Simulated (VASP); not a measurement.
Set up this calculation in VASP 6.6.1, as the native input.

```yaml
Task: relaxation of shape and atoms at fixed volume
Functional: PBE
Dispersion: D3(BJ)
Potentials_or_basis: VASP PAW PBE potentials, release 64 (Si, O)
Cutoff: 600 eV
k_mesh: 6 × 6 × 5
Occupations: gaussian, width 0.03 eV
Spin: no spin polarisation
Further_INCAR_settings: ALGO = Normal; EDIFF = 1e-07; IBRION = 2; EDIFFG = -0.01; NSW = 40; ISIF = 4
```

The structure of SiO2 (Quartz) lies in POSCAR:

```
SiO2                                    
1.0
    4.9758667911     -0.0000000000      0.0000000000
   -2.4879333956      4.3092270470      0.0000000000
   -0.0000000000      0.0000000000      5.4916090758
  Si              O             
     3     6
Direct
     0.5345285951607902    1.0000000000000000    0.3333333332999970
     0.0000000000000000    0.5345285951607902    0.6666666667000030
     0.4654714048392097    0.4654714048392097    0.0000000000000000
     0.1354781726754608    0.4101542331667137    0.8871536313824081
     0.5898457668332864    0.7253239395087471    0.2204869646824051
     0.2746760604912528    0.8645218273245392    0.5538202980824111
     0.4101542331667137    0.1354781726754608    0.1128463686175919
     0.7253239395087471    0.5898457668332864    0.7795130353175949
     0.8645218273245392    0.2746760604912528    0.4461797019175889
```

The cell isn't the ideal one: a relaxed cell with its volume scaled by 1.04.

One way to write it, as run:

INCAR

```
SYSTEM = SiO2
PREC     = Accurate       ! precision mode
ENCUT    = 600            ! plane-wave cutoff, eV
EDIFF    = 1E-7           ! SCF threshold, eV
ISMEAR   = 0              ! smearing method
SIGMA    = 0.03           ! smearing width, eV
LREAL    = .FALSE.        ! projectors in reciprocal space
LASPH    = .TRUE.         ! aspherical terms in the spheres
NELM     = 80             ! most SCF steps
ALGO     = Normal         ! electronic algorithm
ISIF     = 4              ! what is computed and relaxed
LWAVE    = .FALSE.        ! write WAVECAR
LCHARG   = .FALSE.        ! write CHGCAR
GGA      = PE             ! functional
IVDW     = 12             ! dispersion correction
IBRION   = 2              ! ionic algorithm
NSW      = 40             ! ionic steps
EDIFFG   = -0.01          ! ionic threshold
KPAR     = 4
```

KPOINTS

```
regular mesh
0
G
  6 6 5
  0 0 0
```

Potentials or basis: VASP PAW PBE potentials, release 64 (Si, O).

Run with:

```bash
$ cat potpaw_PBE.64/Si/POTCAR potpaw_PBE.64/O/POTCAR > POTCAR
$ mpirun -np 4 vasp_std > vasp.out
```

Results of the run:

```
Energy gained by relaxing    : 8.9 meV/atom
Ionic steps                  : 18
Pressure after relaxing      : -1.4 GPa
Largest force after relaxing : 0.007 eV/Å
Band gap on the k mesh       : 5.74 eV, indirect (least direct gap 6.05 eV)
Dispersion energy per atom   : -0.136 eV
```

Caveat: an odd mesh through Γ misses points on the zone boundary, where band edges often lie.

It took 4.8 min on 4 MPI ranks on Intel(R) Xeon(R) Platinum 8259CL CPU @ 2.50GHz (Skylake/Cascade Lake) (shared host), peak memory 0.32 GiB a rank.
